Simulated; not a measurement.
Rough cost of magnetic runs on TiRh (Pm-3m), 1 thread of Arm Neoverse V2, on a shared host.

```
CELL_PARAMETERS angstrom
3.11520 0.00000 0.00000
0.00000 3.11520 0.00000
0.00000 0.00000 3.11520
ATOMIC_POSITIONS crystal
Ti 0.50000 0.50000 0.50000
Rh 0.00000 0.00000 0.00000
```

| run | functional, mesh | k points solved | bands | iterations | wall time (s) | peak memory (GiB) |
| --- | --- | --- | --- | --- | --- | --- |
| PAW: total moment held at 0 μB | PBE, 12×12×12 | 84 | 19 | 10 | 3.4 | 0.34 |
| LAPW: total moment held at 0.3 μB | PBE, 12×12×12 | 84 | 24 | 11 | 47 | 0.62 |
| LAPW: field of 300 T on the spins | PBE, 12×12×12 | 84 | 24 | 19 | 72 | 0.62 |
| LAPW: free moments | PBE, 12×12×12 | 84 | 25 | 20 | 82 | 0.63 |
| LAPW: field of 600 T on the spins | PBE, 12×12×12 | 84 | 24 | 18 | 70 | 0.6 |
| PAW: total moment held at 0.1 μB | PBE, 12×12×12 | 84 | 19 | 11 | 7 | 0.36 |
| PAW: free moments from the typed start | PBE, 12×12×12 | 84 | 20 | 20 | 14 | 0.36 |
| PAW: field of 300 T on the spins | PBE, 12×12×12 | 84 | 19 | 18 | 12 | 0.36 |
| LAPW: total moment held at 2.4 μB | PBE, 12×12×12 | 84 | 25 | 11 | 48 | 0.63 |

**Question.** Roughly how much dearer is an iteration by LAPW than by PAW among the runs with the first row's mesh and spin treatment (collinear)?

**Answer.** About 6 times (medians of wall time over iterations; times from a shared host are rough).
